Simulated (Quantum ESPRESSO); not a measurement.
Runs of Quantum ESPRESSO 7.5 on CsH. It takes space group Fm-3m (No. 225, cubic). The conventional cell has a = 6.376 Å, b = 6.376 Å, c = 6.376 Å, α = 90.00°, β = 90.00°, γ = 90.00°. Cs (site symmetry m-3m) is surrounded by 6 H at 3.19 Å. H (site symmetry m-3m) is surrounded by 6 Cs at 3.19 Å. 

| level | potentials or basis | form of the LDA correlation | pressure (GPa) |
| --- | --- | --- | --- |
| BLYP | GBRV 1.5 PBE | - | (a) |
| LDA | GBRV 1.5 LDA | PZ81 | -1.3 |
| WC | GBRV 1.5 PBE | - | -0.6 |
| PBEsol | GBRV 1.5 PBEsol | - | -0.6 |
| AM05 | GBRV 1.5 PBE | - | 0.1 |

Alike in all rows: task dielectric tensor; no spin polarisation; cell as given; k mesh 6 × 6 × 6, shifted; cutoff (eV) 612; smearing fermi-dirac 0.05 eV.

Task: Fill in the values left out.

Result: (a) 1.0.

Caveats: the potentials were made for another functional, which shifts forces and pressure (some runs).

Runs at the PBE level aren't shown here.

Time and hardware: 5 timed runs behind this (inputs of 2 atoms) needed 75 to 83 s of wall time each (median 79 s), on one thread of AMD EPYC 7R43 (Zen 3). The hosts were shared with other jobs, which can slow a run.
